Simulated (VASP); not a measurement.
Runs of VASP 6.6.1 on TlCl. Symmetry: Pm-3m, No. 221, cubic system. Conventional cell: a = 3.834 Å, b = 3.834 Å, c = 3.834 Å, α = 90.00°, β = 90.00°, γ = 90.00°. Tl (site symmetry m-3m) is surrounded by 8 Cl at 3.32 Å. Cl (site symmetry m-3m) is surrounded by 8 Tl at 3.32 Å. 

```csv
task,level,potentials or basis,spin,cell,k mesh,cutoff (eV),smearing,grid for exact exchange (PRECFOCK),exchange at q = 0,gap on the mesh (eV),pressure (GPa)
single point,PBE,"VASP PAW PBE potentials, release 64 (Tl_d, Cl)",off,as given,7 × 7 × 7,520,gaussian 0.016 eV,-,-,2.54,1.2
relaxation of cell and atoms,B3LYP,"VASP PAW PBE potentials, release 64 (Tl_d, Cl)",off,relaxed,4 × 4 × 4,600,fermi-dirac 0.05 eV,Fast,truncated,3.58,0.0
band structure,B3LYP,"VASP PAW PBE potentials, release 64 (Tl_d, Cl)",off,as given,4 × 4 × 4,520,fermi-dirac 0.05 eV,Fast,truncated,(a),(b)
atomic charges,SCAN0,"VASP PAW PBE potentials, release 64 (Tl_d, Cl)",off,"atoms moved at random, drawn with an rms of 0.1 Å",4 × 4 × 4,520,tetrahedron,Fast,truncated,3.76,0.1
```

Q: Estimate the missing entries.

A: (a) 3.31; (b) 2.9.

Caveats: spin-orbit coupling is left out, which as a rule narrows the gap of such compounds by several tenths of an eV; the PAW data sets were made with another functional, which shifts forces and pressure a little (some runs); an odd mesh through Γ misses points on the zone boundary, where band edges often lie (some runs).

A k mesh can miss the band edges, and the runs leave out spin-orbit coupling on Tl.

Timing: 4 timed runs behind this (inputs of 2 atoms) needed 16 s to 21 min of wall time each, on one MPI rank of Intel Xeon Platinum 8259CL (Skylake/Cascade Lake) or Intel Xeon Platinum 8488C (Sapphire Rapids). For example: PBE single point, 16 s; B3LYP band structure, 11 min; B3LYP cell relaxation, 21 min. Launch command: `mpirun -np 1 vasp_std > vasp.out`. Each time covers all that its run computed. The hosts were shared with other jobs.
